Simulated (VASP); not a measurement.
# MgTe (P6_3mc) in VASP: settings compared

The runs below take MgTe through single point, relaxation of cell and atoms, with r2SCANh, optPBE-vdW.

Program: VASP 6.6.1. These are calculated values, not measurements. Logs are shortened: lines on timing, memory, paths and dates and some standing lists are left out, and cuts for length are marked.

## 1. The structure

The structure is hexagonal, space group P6_3mc (No. 186). The conventional cell has a = 4.520 Å, b = 4.520 Å, c = 7.330 Å, α = 90.00°, β = 90.00°, γ = 120.00°. Te (site symmetry 3m) has 4 Mg at 2.74 to 2.82 Å as nearest neighbours. Mg (site symmetry 3m) is surrounded by 4 Te at 2.74 to 2.82 Å.

## 2. Single point, r2SCANh

Contents of run.py:

```python
from ase.calculators.vasp import Vasp
from ase.dft.bandgap import bandgap
from ase.io import read

atoms = read('MgTe.cif', primitive_cell=True, subtrans_included=False)
calc = Vasp(
    directory='calc',
    pp='PBE',
    setups='recommended',
    prec='Accurate',
    encut=520,
    ediff=1e-06,
    ismear=0,
    sigma=0.01,
    lreal=False,
    lasph=True,
    nelm=60,
    algo='Normal',
    isif=2,
    lwave=False,
    lcharg=False,
    metagga='R2SCAN',
    lhfcalc=True,
    aexx=0.1,
    lmixtau=True,
    precfock='Fast',
    kpts=[5, 5, 3],
    gamma=True,
)
atoms.calc = calc

print('energy (eV):', atoms.get_potential_energy())
print('free energy (eV):', atoms.get_potential_energy(force_consistent=True))
print('forces (eV/A):')
print(atoms.get_forces())
print('stress (eV/A^3, Voigt):', atoms.get_stress())
print('Fermi level (eV):', calc.get_fermi_level())
gap, top, bottom = bandgap(calc)
print('band gap (eV):', gap, 'from (spin, k, band)', top, 'to', bottom)
```

Contents of MgTe.cif:

```cif
data_MgTe
_cell_length_a 4.52000000
_cell_length_b 4.52000000
_cell_length_c 7.33000000
_cell_angle_alpha 90.00000000
_cell_angle_beta 90.00000000
_cell_angle_gamma 120.00000000
_space_group_name_H-M_alt 'P6_3mc'
_space_group_name_Hall 'P 6c -2c'
_space_group_IT_number 186
loop_
_space_group_symop_operation_xyz
'x,y,z'
'x-y,x,z+1/2'
'-y,x-y,z'
'-x,-y,z+1/2'
'-x+y,-x,z'
'y,-x+y,z+1/2'
'y,x,z+1/2'
'x,x-y,z'
'x-y,-y,z+1/2'
'-y,-x,z'
'-x,-x+y,z+1/2'
'-x+y,y,z'
loop_
_atom_site_label
_atom_site_type_symbol
_atom_site_symmetry_multiplicity
_atom_site_Wyckoff_symbol
_atom_site_fract_x
_atom_site_fract_y
_atom_site_fract_z
_atom_site_occupancy
Te1 Te 2 b 0.6666666667 0.3333333333 0.8850000000 1
Mg1 Mg 2 b 0.6666666667 0.3333333333 0.5000000000 1
```

Potentials or basis: VASP PAW PBE potentials, release 64 (Te, Mg).

Started as:

```bash
python run.py
```

Standard output:

```text
energy (eV): -59.64531762
free energy (eV): -59.64531762
forces (eV/A):
[[ 0.          0.         -0.24035014]
 [ 0.          0.         -0.24035014]
 [ 0.         -0.          0.24035014]
 [-0.          0.          0.24035014]]
stress (eV/A^3, Voigt): [-0.01162196 -0.01162196 -0.00345485 -0.         -0.         -0.        ]
Fermi level (eV): 1.77776997
band gap (eV): 3.7063000000000006 from (spin, k, band) (0, np.int64(0), np.int64(7)) to (0, np.int64(0), np.int64(8))
```

OUTCAR:

```text
AEXX = 0.100000
   ENCUT = 520.000000
   EDIFF = 1.00e-06
   METAGGA = R2SCAN
   PREC = Accurate
   PRECFOCK = Fast
   ISIF = 2
   ISMEAR = 0
   NELM = 60
   LASPH = .TRUE.
   LHFCALC = .TRUE.
   LREAL = .FALSE.

 ion  position               nearest neighbor table
   1  0.667  0.333  0.885-   4 2.74   4 2.74   4 2.74   3 2.82
   2  0.333  0.667  0.385-   3 2.74   3 2.74   3 2.74   4 2.82
   3  0.667  0.333  0.500-   2 2.74   2 2.74   2 2.74   1 2.82
   4  0.333  0.667  0.000-   1 2.74   1 2.74   1 2.74   2 2.82

  LATTYP: Found a hexagonal cell.
 ALAT       =     4.5200000000
 C/A-ratio  =     1.6216814159

  Lattice vectors:

 A1 = (   4.5200000000,   0.0000000000,   0.0000000000)
 A2 = (  -2.2600000000,   3.9144348251,   0.0000000000)
 A3 = (   0.0000000000,   0.0000000000,   7.3300000000)

Analysis of symmetry for initial positions (statically):
=====================================================================
 Subroutine PRICEL returns:
 Original cell was already a primitive cell.

 Routine SETGRP: Setting up the symmetry group for a
 hexagonal supercell.

 Subroutine GETGRP returns: Found 12 space group operations
 (whereof  6 operations were pure point group operations)
 out of a pool of 24 trial point group operations.

The static configuration has the point symmetry C_3v.
 The point group associated with its full space group is C_6v.

Analysis of symmetry for dynamics (positions and initial velocities):
=====================================================================
 Subroutine PRICEL returns:
 Original cell was already a primitive cell.

 Routine SETGRP: Setting up the symmetry group for a
 hexagonal supercell.

 Subroutine GETGRP returns: Found 12 space group operations
 (whereof  6 operations were pure point group operations)
 out of a pool of 24 trial point group operations.

The dynamic configuration has the point symmetry C_3v.
 The point group associated with its full space group is C_6v.

 Subroutine INISYM returns: Found 12 space group operations
 (whereof  6 operations are pure point group operations),
 and found     1 'primitive' translations

----------------------------------------------------------------------------------------

                                     Primitive cell

  volume of cell :     129.6915

  direct lattice vectors                    reciprocal lattice vectors
     4.520000000  0.000000000  0.000000000     0.221238938  0.127732360  0.000000000
    -2.260000000  3.914434825  0.000000000     0.000000000  0.255464721  0.000000000
     0.000000000  0.000000000  7.330000000     0.000000000  0.000000000  0.136425648

  length of vectors
     4.520000000  4.520000000  7.330000000     0.255464721  0.255464721  0.136425648

  position of ions in fractional coordinates (direct lattice)
     0.666666667  0.333333333  0.885000000
     0.333333333  0.666666667  0.385000000
     0.666666667  0.333333333  0.500000000
     0.333333333  0.666666667  0.000000000

  ion indices of the primitive-cell ions
   primitive index   ion index
                 1           1
                 2           2
                 3           3
                 4           4

[... 50 lines left out ...]
   ISPIN  =      1    spin polarized calculation?
   LNONCOLLINEAR =      F non collinear calculations
   LSORBIT =      F    spin-orbit coupling
   LASPH  =      T    aspherical Exc in radial PAW
   ENCUT  =  520.0 eV  38.22 Ry    6.18 a.u.   8.40  8.40 13.63*2*pi/ulx,y,z
   NELM   =     60;   NELMIN=  2; NELMDL= -5     # of ELM steps
   EDIFF  = 0.1E-05   stopping-criterion for ELM
   LREAL  =      F    real-space projection
   EDIFFG = 0.1E-04   stopping-criterion for IOM
   NSW    =      0    number of steps for IOM
   IBRION =     -1    ionic relax: 0-MD 1-quasi-New 2-CG
   NFREE  =      0    steps in history (QN), initial steepest desc. (CG)
   ISIF   =      2    stress and relaxation
   ISYM   =      3    0-nonsym 1-usesym 2-fastsym
   POTIM  = 0.5000    time-step for ionic-motion
   TEBEG  =    0.0;   TEEND  =   0.0 temperature during run
   PSTRESS=    0.0 pullay stress
   NELECT =      16.0000    total number of electrons
   NUPDOWN=      -1.0000    fix difference up-down
   EMIN   =  10.00;   EMAX   =-10.00  energy-range for DOS
   EFERMI =   0.00;   METHOD = LEGACY
   ISMEAR =     0;   SIGMA  =   0.01  broadening in eV -4-tet -1-fermi 0-gaus
   EFERMI_NEDOS =   21; number of points for ismear=-14 and -15
   IALGO  =     38    algorithm
   IMIX   =      1    mixing-type and parameters
     AMIX     =   0.40;   BMIX     =  1.00
     AMIX_MAG =   1.60;   BMIX_MAG =  1.00
  volume/ion in A,a.u.               =      32.42       218.80
  Fermi-wavevector in a.u.,A,eV,Ry     =   0.814975  1.540080  9.036777  0.664184
  Thomas-Fermi vector in A             =   1.924979
   LORBIT       =      0    0 simple, 1 ext, 2 COOP (PROOUT), +10 PAW based schemes
   METAGGA = R2SCAN    functional components
   LHFCALC =     T    Hartree Fock is set to
   PRECFOCK=fast      Normal, Fast or Accurate (Low or Medium for compatibility)
   ENCUT4O =  -1.0   cutoff for four orbital integrals eV
   NKREDX  =     1    reduce k-point grid by
   NKREDY  =     1    reduce k-point grid by
   NKREDZ  =     1    reduce k-point grid by
   AEXX    =    0.1000 exact exchange contribution
   HFSCREEN=    0.0000 screening length (either q_TF or 0.3 A-1)
   HFSCREENC=   0.0000 screening length for correlation (either q_TF or 0.3 A-1)
   ENCUTFOCK=  -1.0 apply spherical cutoff to Coloumb kernel
   IVDW    =     0    specifies the selected vdW correction
   LEPSILON=     F    determine dielectric tensor
   LRPA    =     F    only Hartree local field effects (RPA)
 non-spin polarized calculation
 Gauss-broadening in eV      SIGMA  =   0.01
  energy-cutoff  :      520.00
  volume of cell :      129.69
 maximum number of plane-waves:      3555
 NGX is ok and might be reduce to    36
  NGX = 18; NGY = 18; NGZ = 30

 number of electron      16.0000000 magnetization

 Free energy of the ion-electron system (eV)
  ---------------------------------------------------
  ext. energy  EPLUGINS =         0.00000000
  ---------------------------------------------------
  free energy    TOTEN  =       -59.64531762 eV

  energy without entropy =      -59.64531762  energy(sigma->0) =      -59.64531762

 E-fermi :   1.7778     XC(G=0):  -7.6238

 val. band max:        1.7256919922   @ k =   0.0000   0.0000   0.0000
 cond. band min:       5.4320355549   @ k =   0.0000   0.0000   0.0000
 fundamental gap:      3.7063435627
 Fermi energy:         1.7777699729

 k-point     1 :       0.0000    0.0000    0.0000
  band No.  band energies     occupation
      1      -9.4234      2.00000
      2      -8.6987      2.00000
      3      -1.8731      2.00000
      4       1.0291      2.00000
      5       1.0291      2.00000
      6       1.5625      2.00000
      7       1.5625      2.00000
      8       1.7257      2.00000
      9       5.4320      0.00000
     10       5.7274      0.00000
     11       7.9972      0.00000
     12       7.9972      0.00000
[... 121 lines left out ...]
 k-point    10 :       0.4000    0.2000    0.3333
  band No.  band energies     occupation
      1      -8.5895      2.00000
      2      -8.5073      2.00000
      3      -1.7017      2.00000
      4      -1.5279      2.00000
      5      -0.4494      2.00000
      6       0.0397      2.00000
      7       0.5680      2.00000
      8       0.9483      2.00000
      9       6.3362      0.00000
     10       7.1497      0.00000
     11       7.4766      0.00000
     12       7.5629      0.00000

------------------------ aborting loop because EDIFF is reached ----------------------------------------

  FORCE on cell =-STRESS in cart. coord.  units (eV):
  Direction    XX          YY          ZZ          XY          YZ          ZX
  --------------------------------------------------------------------------------------
  -------------------------------------------------------------------------------------
  Total        1.5072682      1.5072682      0.4480639      0.0000000      0.0000000      0.0000000
  in kB       18.6204278     18.6204278      5.5352731      0.0000000      0.0000000      0.0000000
  external PRESSURE =      14.2587095 kB  Pullay stress =       0.0000000 kB

 VOLUME and BASIS-vectors are now :
 -----------------------------------------------------------------------------
  energy-cutoff  :      520.00
  volume of cell :      129.69
      direct lattice vectors                 reciprocal lattice vectors
     4.520000000  0.000000000  0.000000000     0.221238938  0.127732360  0.000000000
    -2.260000000  3.914434825  0.000000000     0.000000000  0.255464721  0.000000000
     0.000000000  0.000000000  7.330000000     0.000000000  0.000000000  0.136425648

 POSITION                                       TOTAL-FORCE (eV/Angst)
 -----------------------------------------------------------------------------------
      2.26000      1.30481      6.48705         0.000000      0.000000     -0.240350
      0.00000      2.60962      2.82205         0.000000      0.000000     -0.240350
      2.26000      1.30481      3.66500         0.000000     -0.000000      0.240350
      0.00000      2.60962      0.00000        -0.000000      0.000000      0.240350
 -----------------------------------------------------------------------------------
    total drift:                               -0.000000     -0.000000      0.003482

  FREE ENERGIE OF THE ION-ELECTRON SYSTEM (eV)
  ---------------------------------------------------
  free  energy   TOTEN  =       -59.6453176239 eV

  energy  without entropy=      -59.6453176239  energy(sigma->0) =      -59.64531762
```

INCAR:

```text
AEXX = 0.100000
ENCUT = 520.000000
SIGMA = 0.010000
EDIFF = 1.00e-06
ALGO = Normal
METAGGA = R2SCAN
PREC = Accurate
PRECFOCK = Fast
ISIF = 2
ISMEAR = 0
NELM = 60
LASPH = .TRUE.
LCHARG = .FALSE.
LHFCALC = .TRUE.
LWAVE = .FALSE.
LMIXTAU = .TRUE.
LREAL = .FALSE.
```

Wall time 6.5 min (1 thread of Intel Xeon Platinum 8488C (Sapphire Rapids), shared host); peak memory 0.3 GiB.

What came out:

```
Free energy            : -59.6453 eV
Pressure               : 1.4 GPa
Largest force          : 0.240 eV/Å
Band gap on the k mesh : 3.71 eV, direct
```

Forces in eV/Å, atoms in the order of the input:
```
Te   0.000  0.000 -0.240
Te   0.000  0.000 -0.240
Mg   0.000  0.000  0.240
Mg   0.000  0.000  0.240
```

Levels at points of the mesh, in eV from the valence-band top:
```tsv
k point	band 4	band 5	band 6	band 7	band 8	band 9	band 10	band 11	band 12
(0.00, 0.00, 0.00)	-0.70	-0.70	-0.16	-0.16	0.00	3.71	4.00	6.27	6.27
```

Caveat: the PAW data sets were made with another functional, which shifts forces and pressure a little; spin-orbit coupling is left out, which moves the levels of the heavy elements; an odd mesh through Γ misses points on the zone boundary, where band edges often lie.

## 3. Relaxation of cell and atoms, optPBE-vdW

Contents of run.py:

```python
from ase.calculators.vasp import Vasp
from ase.io import read

atoms = read('MgTe.cif')
calc = Vasp(
    directory='calc',
    xc='optpbe-vdw',
    pp='PBE',
    setups='recommended',
    prec='Accurate',
    encut=600,
    ediff=1e-06,
    ismear=0,
    sigma=0.05,
    lreal=False,
    lasph=True,
    nelm=80,
    algo='Fast',
    isif=3,
    lwave=False,
    lcharg=False,
    ibrion=2,
    nsw=60,
    ediffg=-0.01,
    kpts=[7, 7, 4],
    gamma=True,
)
atoms.calc = calc

print('energy (eV):', atoms.get_potential_energy())
print('free energy (eV):', atoms.get_potential_energy(force_consistent=True))
print('forces (eV/A):')
print(atoms.get_forces())
print('stress (eV/A^3, Voigt):', atoms.get_stress())
print('Fermi level (eV):', calc.get_fermi_level())
print('cell (A, degrees):', atoms.cell.cellpar())
print('volume (A^3):', atoms.get_volume())
print('scaled positions:')
print(atoms.get_scaled_positions())
```

Contents of MgTe.cif:

```cif
data_MgTe
_cell_length_a 4.52000000
_cell_length_b 4.52000000
_cell_length_c 7.33000000
_cell_angle_alpha 90.00000000
_cell_angle_beta 90.00000000
_cell_angle_gamma 120.00000000
_space_group_name_H-M_alt 'P1'
_space_group_name_Hall 'P 1'
_space_group_IT_number 1
loop_
_space_group_symop_operation_xyz
'x,y,z'
loop_
_atom_site_label
_atom_site_type_symbol
_atom_site_symmetry_multiplicity
_atom_site_Wyckoff_symbol
_atom_site_fract_x
_atom_site_fract_y
_atom_site_fract_z
_atom_site_occupancy
Te1 Te 1 a 0.6666666667 0.3333333333 0.8850000000 1
Te2 Te 1 a 0.3333333333 0.6666666667 0.3850000000 1
Mg1 Mg 1 a 0.6666666667 0.3333333333 0.5000000000 1
Mg2 Mg 1 a 0.3333333333 0.6666666667 0.0000000000 1
```

Potentials or basis: VASP PAW PBE potentials, release 64 (Te, Mg).

Started as:

```bash
python run.py
```

It took 11 min on 1 thread of Intel Xeon Platinum 8488C (Sapphire Rapids), shared host; peak memory 0.68 GiB.

Results (log left out):

* Free energy: -5.7715 eV
* Relaxed volume: 34.51 Å³/atom
* Relaxed cell: a = 4.603 Å, b = 4.603 Å, c = 7.523 Å, α = 90.00°, β = 90.00°, γ = 120.00°
* Space group after relaxing (to 0.05 Å): P6_3mc (No. 186)
* Energy gained by relaxing: 19.0 meV/atom
* Ionic steps: 9
* Pressure after relaxing: 0.0 GPa
* Band gap on the k mesh: 2.42 eV, direct

Step by step:
| step | energy change (eV) | largest force (eV/Å) | pressure (GPa) | volume (Å³) |
| --- | --- | --- | --- | --- |
| 1 | 0.0000 | 0.2465 | 2.50 | 129.69 |
| 2 | -0.0694 | 0.0682 | -0.36 | 139.42 |
| 3 | -0.0707 | 0.0876 | -0.04 | 138.13 |
| 4 | -0.0707 | 0.0850 | -0.07 | 138.30 |
| 5 | -0.0722 | 0.0627 | -0.05 | 138.20 |
| 6 | -0.0746 | 0.0076 | 0.03 | 137.91 |
| 7 | -0.0747 | 0.0260 | 0.05 | 137.84 |
| 8 | -0.0758 | 0.0128 | 0.03 | 137.94 |
| 9 | -0.0760 | 0.0011 | 0.00 | 138.03 |

Final structure:
```
Te Mg
1.0
     4.60284    0.00000    0.00000
    -2.30142    3.98618    0.00000
     0.00000    0.00000    7.52281
Te Mg
2 2
Direct
  0.66667 0.33333 0.88017
  0.33333 0.66667 0.38017
  0.66667 0.33333 0.50483
  0.33333 0.66667 0.00483
```

Levels at points of the mesh, in eV from the valence-band top:
| k point | band 4 | band 5 | band 6 | band 7 | band 8 | band 9 | band 10 | band 11 | band 12 |
| --- | --- | --- | --- | --- | --- | --- | --- | --- | --- |
| (0.00, 0.00, 0.00) | -0.45 | -0.45 | -0.02 | 0.00 | 0.00 | 2.42 | 3.02 | 5.31 | 5.31 |
| (0.00, 0.00, 0.50) | -1.94 | -0.24 | -0.24 | -0.24 | -0.24 | 3.45 | 3.45 | 5.57 | 5.57 |

Caveat: the PAW data sets were made with another functional, which shifts forces and pressure a little; spin-orbit coupling is left out, which moves the levels of the heavy elements. Zero-point motion and thermal expansion aren't in these numbers.
